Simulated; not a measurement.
Crystal: HgS.

```xyz
2
Lattice="0.0000 2.9259 2.9259 2.9259 0.0000 2.9259 2.9259 2.9259 0.0000" Properties=species:S:1:pos:R:3 pbc="T T T"
Hg    0.0000    0.0000    0.0000
S     4.3888    4.3888    4.3888
```

Measurements of this composition are mostly on another form, of space group No. 152.

| Quantity | Value |
| --- | --- |
| Program | unnamed code |
| Task | relaxation of cell and atoms |
| Functional | RPBE |
| Dispersion | D4 |
| Potentials or basis | built-in PAW |
| Cutoff | 420 eV (not typed: the program's choice for these potentials) |
| k mesh | 8 × 8 × 8 |
| Occupations | fermi-dirac, width 0.05 eV |
| Spin | no spin polarisation |

At the start: volume 25.05 Å³/atom.

**Question.** Where does the relaxation end?

**Answer.** It ends after 4 steps and the volume is 25.88 Å³/atom (+3.3 %); space group F-43m (No. 216, to 0.05 Å).

Step by step:
```tsv
step	energy change (eV)	largest force (eV/Å)	volume (Å³)
1	0.0000	0.0000	50.09
2	-0.0094	0.0000	51.71
3	-0.0094	0.0000	51.77
4	-0.0097	0.0000	51.77
```

Final structure:
```cif
data_structure
_symmetry_space_group_name_H-M 'P 1'
_symmetry_Int_Tables_number 1
_cell_length_a 4.1833
_cell_length_b 4.1833
_cell_length_c 4.1833
_cell_angle_alpha 60.000
_cell_angle_beta 60.000
_cell_angle_gamma 60.000
_cell_volume 51.77
loop_
_atom_site_label
_atom_site_type_symbol
_atom_site_fract_x
_atom_site_fract_y
_atom_site_fract_z
_atom_site_occupancy
Hg1 Hg 0.00000 0.00000 0.00000 1
S1 S 0.75000 0.75000 0.75000 1
```

Caveat: the plane-wave basis is chosen anew once the cell has moved, so the energies of steps on either side of that aren't comparable; the PAW data sets come from PBE, with cores solved anew for the run's functional, which leaves a small shift of forces and pressure.

The RPBE+D4 cell relaxation behind this (2 atoms in its input) took 11 s of wall time on 2 threads of Intel Xeon at 2.5 GHz (Skylake/Cascade Lake), with a peak memory of 0.36 GiB. Command: `dft run input.yaml --threads 2 --pin off --max-ram 5632MiB --backend cpu --events-out ev --progress --plain --runs-dir out`. The host was shared, and the program was a development build.
